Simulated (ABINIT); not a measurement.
Crystal: SrC2.

```
Sr C
1.0
     2.51733    1.45338    2.30666
    -2.51733    1.45338    2.30666
     0.00000   -2.90676    2.30666
Sr C
1 2
Cartesian
  0.0000 0.0000 0.0000
  0.0000 0.0000 2.8264
  0.0000 0.0000 4.0936
```

The cell comes from a database or a generator and needn't be the stable form of this composition.

```yaml
Program: ABINIT 10.8.3 (patched build)
Task: single point
Functional: PBE
Potentials_or_basis: JTH PAW PBE v2.0
Cutoff: 517 eV
k_mesh: 7 × 7 × 7
Occupations: fermi-dirac, width 0.05 eV
Spin: no spin polarisation
```

On this cell: pressure -0.4 GPa; largest force 0.068 eV/Å; band gap on the k mesh 1.82 eV, indirect (least direct gap 2.57 eV).

The same run follows on a disturbed copy (atoms moved at random, drawn with an rms of 0.05 Å):

```
CELL_PARAMETERS angstrom
2.51733 1.45338 2.30666
-2.51733 1.45338 2.30666
0.00000 -2.90676 2.30666
ATOMIC_POSITIONS crystal
Sr 0.00003 0.00690 0.00859
C 0.41761 0.41417 0.41801
C 0.60337 0.59920 0.58909
```

Problem. What changes?

Solution. The energy moves by +4.0 meV/atom; pressure 1.1 GPa; largest force 1.200 eV/Å; band gap on the k mesh 1.82 eV, indirect (least direct gap 2.62 eV).

Forces in eV/Å, atoms in the order of the input:
```
Sr   0.028  0.036  0.032
C   -0.007  0.026 -1.200
C   -0.021 -0.062  1.168
```

Stress tensor (GPa, compression positive):
```
-0.15  0.03  0.02
 0.03 -0.73  0.54
 0.02  0.54  4.23
```

Caveats: the atomic spheres overlap; an odd mesh through Γ misses points on the zone boundary, where band edges often lie.

Run times: of two timed runs behind this (PBE single point; inputs of 3 atoms), the shorter needed 22 s of wall time and the longer 74 s, on one thread of Arm Neoverse V2. Launch command: `abinit run.abi > log 2>&1`. The hosts were shared, so the times are rough.
